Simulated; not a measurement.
## Perturbing Na3PaF8

Base: a COD entry, its atoms then relaxed with PBE in this cell.

```xyz
12
Lattice="-2.7465 2.7465 5.4850 2.7465 -2.7465 5.4850 2.7465 2.7465 -5.4850" Properties=species:S:1:pos:R:3 pbc="T T T"
Na    0.0000    2.7465    2.7425
Na    2.7465    0.0000    2.7425
Na    0.0000    0.0000    5.4850
Pa    0.0000    0.0000    0.0000
F     1.2802    1.2802    1.2823
F     1.4663   -1.4663    6.7673
F     1.4663    1.4663    6.7673
F    -1.4663    1.4663    6.7673
F    -1.4663    1.4663    4.2027
F     1.4663    1.4663    4.2027
F     1.4663   -1.4663    4.2027
F     1.2802    1.2802   -1.2823
```

Sites (sets of like atoms) are named by element and the number of their first atom in this list.

All values are calculated (DFT, PBE, plane waves and PAW, scalar-relativistic, 420 eV cutoff, Γ-centred 6×6×6 k-points, Fermi–Dirac smearing 0.02 eV), not measured.

Gradients in 10²¹ V/m²:

```
site         atoms  V_zz base  η base  V_zz variant  η variant
 Na1          1, 2      -0.12    0.00          0.12       0.85
 Na3             3       0.26    0.00          0.26       0.17
  Pa             4      -0.52    0.00          2.44       0.55
  F5  5, 7, 10, 12       4.61    0.02          4.56       0.03
  F6   6, 8, 9, 11       4.61    0.02          4.66       0.01
```

Problem. Which change was made?
A. volume scaled by 0.97, ions at fixed fractional positions
B. atom 6 (F) moved by 0.05 Å along (0.000, 0.050, 0.000) Å
C. xy engineering shear strain of -1 %, ions at fixed fractional positions

Solution. C. It leaves 5 symmetry-distinct sites where the base has 4, which no other option does. The largest change of V_zz along a kept axis is on F5, from 4.61 to 4.56. The whole tensor moves most on Pa, by 2.18 along its most changed direction. In per cent, |V_zz| changes by -1 to +1 on F (all sites that start above 0.5, bar those whose gradient vanishes or changes sign or whose main axis turns by over 40°). Where |V_zz| stays above 0.1 and the axes keep their order, η moves most on Na3, from 0.00 to 0.17. On Pa, Na1 the largest principal value lies along another axis in the second run, so the two V_zz can't be compared directly.

Spin–orbit coupling is left out, which shifts gradients on Pa by tens of per cent.

Time and hardware: 4 timed runs behind this (inputs of 12 atoms) took 20 to 48 s of wall time each, on one thread of Intel Xeon Platinum 8488C (Sapphire Rapids). Launch command: `dft run input.yaml --threads 1 --pin off --max-ram 3072MiB --backend cpu --events-out ev --progress --plain --runs-dir out`. The hosts were shared with other jobs. The program was a development build.
